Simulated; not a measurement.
Runs of the program on Sc2C. The structure is trigonal, space group P-3m1 (No. 164). Conventional cell: a = 3.333 Å, b = 3.333 Å, c = 5.650 Å, α = 90.00°, β = 90.00°, γ = 120.00°. Sc (site symmetry 3m) has 3 C at 2.28 Å as nearest neighbours. C (site symmetry -3m) is surrounded by 6 Sc at 2.28 Å. The cell comes from a database or a generator and needn't be the stable form of this composition.

```csv
task,level,potentials or basis,spin,U,k mesh,cutoff (eV),smearing,driver,hubbard projectors,double counting,eos,mesh quality,gap on the mesh (eV),pressure (GPa),largest force (eV/Å)
single point,CAM-B3LYP+D3(BJ)+ATM,SPMS NC,off,-,5 × 5 × 3,1034,fermi-dirac 0.1 eV,chain,-,-,-,coarse,(b),-,0.42
single point,r2SCAN+rVV10,JTH PAW,off,-,9 × 9 × 5,1350,methfessel-paxton 0.1 eV,-,-,-,-,not flagged,none,-0.8,(c)
single point,r2SCAN+rVV10,JTH PAW,off,-,9 × 9 × 5,1350,tetrahedron,-,-,-,-,not flagged,none,-0.7,(a)
density of states,r2SCAN+U,SSSP efficiency PAW,off,Sc d U = 6.2 eV,9 × 9 × 5,1225,cold 0.1 eV,-,ortho-atomic (the default),fll (the default),-,not flagged,none,9.8,0.74
```

Alike in all rows: cell as given.

**Question.** Fill in the values left out.

**Answer.** (a) 0.08; (b) 1.88; (c) 0.03.

Caveats: some runs use coarse meshes; the potentials were made for another functional, which shifts forces and pressure (some runs); odd divisions of the mesh miss points on the zone boundary, where band edges often lie, so the gap on the mesh can be too wide (some runs); the PAW data sets were made with another functional, which shifts forces and pressure a little (some runs); U without spin polarisation on a metal has little footing (some runs); the U is typed as a test and isn't derived for this compound (some runs); the density of states is complete only up to the lowest level of the last band computed (some runs).

A k mesh can miss the band edges.

A gap of «none» marks a metal or a gap under the smearing width.

Not every run made on this cell is shown here.

Cost: 3 of the runs behind this (inputs of 3 atoms) took 19 to 33 s of wall time each, on 2 threads of various Arm Neoverse and Intel Xeon processors. Launch command: `dft run input.yaml --threads 2 --pin off --max-ram 5120MiB --backend cpu --events-out ev --progress --plain --runs-dir out`. The hosts were shared, so the times are rough. The program was a development build.
